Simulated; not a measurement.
# SbPb under changes of volume

One of the cells (31.592 Å³/atom); the others are scaled copies at fixed shape and fractional positions:

```
Pb Sb
1.0
     0.00000    3.16124    3.16124
     3.16124    0.00000    3.16124
     3.16124    3.16124    0.00000
Pb Sb
1 1
Direct
  0.00000 0.00000 0.00000
  0.50000 0.50000 0.50000
```

The cell comes from a database or a generator and needn't be the stable form of this composition.

```yaml
Program: an electronic-structure code
Functional: PBE
Potentials_or_basis: built-in PAW
Cutoff: "420 eV (not typed: the program's choice for these potentials)"
k_mesh: 7 × 7 × 7
Occupations: fermi-dirac, width 0.05 eV
Spin: no spin polarisation
```

```csv
volume (Å³/atom),energy over the lowest point (meV/atom),pressure (GPa)
29.696,38.74,4.8
30.328,22.25,3.5
30.960,?,?
31.592,3.37,1.3
32.224,0.00,0.4
32.855,0.10,-0.4
33.487,3.27,-1.1
```

Question: What does the run at 30.960 Å³/atom give?

Answer: Energy over the lowest point 10.63 meV/atom; pressure 2.4 GPa.

Worked out: A Birch-Murnaghan fit of order 3 (a polynomial in V^(-2/3)) to the other rows has its minimum at 32.52 Å³/atom with B0 = V·E''(V) = 43 GPa and B' = 4.9. It gives 10.63 meV/atom at 30.960 Å³/atom, against the run's 10.63, and -dE/dV = 2.4 GPa, against 2.4.

Energies are extrapolated to zero smearing.

Time and hardware: 7 timed runs behind this (PBE single point; inputs of 2 atoms) needed 0.78 to 1.3 s of wall time each (median 0.97 s), on 2 threads of Arm Neoverse V2. Launch command: `dft run input.yaml --threads 2 --pin off --max-ram 5120MiB --backend cpu --events-out ev --progress --plain --runs-dir out`. The hosts were shared with other jobs. The program was a development build.
